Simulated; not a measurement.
# HgO2: the cost of one run

Method: DFT PBE, scalar-relativistic, plane waves, PAW.

1 further run of the same task is left out (it didn't finish).

## 1. Starting point

Symmetry: C2/m, No. 12, monoclinic system. The conventional cell has a = 4.470 Å, b = 5.459 Å, c = 3.519 Å, α = 90.00°, β = 108.45°, γ = 90.00°. Around Hg (site symmetry 2/m) lie 2 O at 2.04 Å. Around O (site symmetry m) lie 2 O at 1.49 to 2.05 Å and 1 Hg at 2.04 Å.

As a file:

```xyz
3
Lattice="2.2351 -2.7296 0.0000 2.2351 2.7296 0.0000 -1.1137 0.0000 3.3383" Properties=species:S:1:pos:R:3 pbc="T T T"
Hg    0.0000    0.0000    0.0000
O     1.8160    0.0000    0.9347
O     1.5405    0.0000    2.4036
```

The structure comes from the Crystallography Open Database.

## 2. Self-consistent density

The input, input.yaml:

```yaml
crystal:
  lattice:
    - [2.2351, -2.7296, 0.0]
    - [2.2351, 2.7296, 0.0]
    - [-1.1137457429, 0.0, 3.3383138049]
  atoms:
    - { symbol: Hg, position: [0.0, 0.0, 0.0] }
    - { symbol: O, position: [0.476, 0.476, 0.28] }
    - { symbol: O, position: [0.524, 0.524, 0.72] }
basis:
  ecutwfc: 420
  fft_grid_basis: typed
kpoints:
  mp_grid: { grid: [8, 8, 8] }
hamiltonian:
  xc: pbe
scf:
  occupations: { method: gaussian, width: 0.05 }
output:
  forces: true
  stress: true
  eigenvalues: true
  bader: true
  write_density: true
  volumetric_format: npy
  elf: true
```

Started as:

```console
> dft run input.yaml --threads 1 --pin off --max-ram 2560MiB --backend cpu --events-out ev --progress --plain --runs-dir out
```

Q: Estimate wall time and peak memory on 1 thread of Intel Xeon 6975P-C (Granite Rapids), shared host.

About 37 s, with a peak of 0.43 GiB.
